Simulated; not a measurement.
**GeS$_{2}$ (I-42d) under several functionals**

Plane-wave DFT with scalar-relativistic PAW potentials. The same structure was relaxed (cell and atoms, symmetry kept) in separate runs at each level. No spin polarisation.

```tsv
level	cutoff (eV)	k mesh	V (Å³/atom)	a (Å)	c (Å)	gap (eV)	B0 (GPa)
PBE+D3(BJ)	420	6×6×6	23.028	5.456	9.283	2.26	–
r2SCAN	500	6×6×6	24.223	5.678	9.016	2.97	22
PBE	420	6×6×6	25.472	5.793	9.109	2.53	–
```

Problem. Where does PBEsol (420 eV, k mesh 8×8×8) fall?

Solution. V (Å³/atom) 23.463, a (Å) 5.588, c (Å) 9.018, gap (eV) 2.36. Its volume is between those of PBE+D3(BJ) and r2SCAN. The usual order of volumes, PBEsol < PBE, holds here (23.463, 25.472 Å³/atom). As a rule PBEsol, built on the gradient expansion of slowly varying densities, lies between LDA and PBE; PBE's stronger gradient term for exchange weakens bonds. Adding D3 to PBE changes the volume by -9.6 %; the term is attractive, so it pulls cells in. r2SCAN lies 4.9 % under PBE in volume. Each gap belongs to its own cell, so it mixes the functional's effect with that of the volume; gaps are the least found on the k mesh or on a band path.

This form isn't the usual stable structure of the compound.

Time and hardware: 8 of the runs behind this (inputs of 6 atoms) took 28 s to 2.4 min of wall time each (median 1.7 min), on 1 to 4 threads of various Arm Neoverse and Intel Xeon processors. The hosts were shared, and the program was a development build.
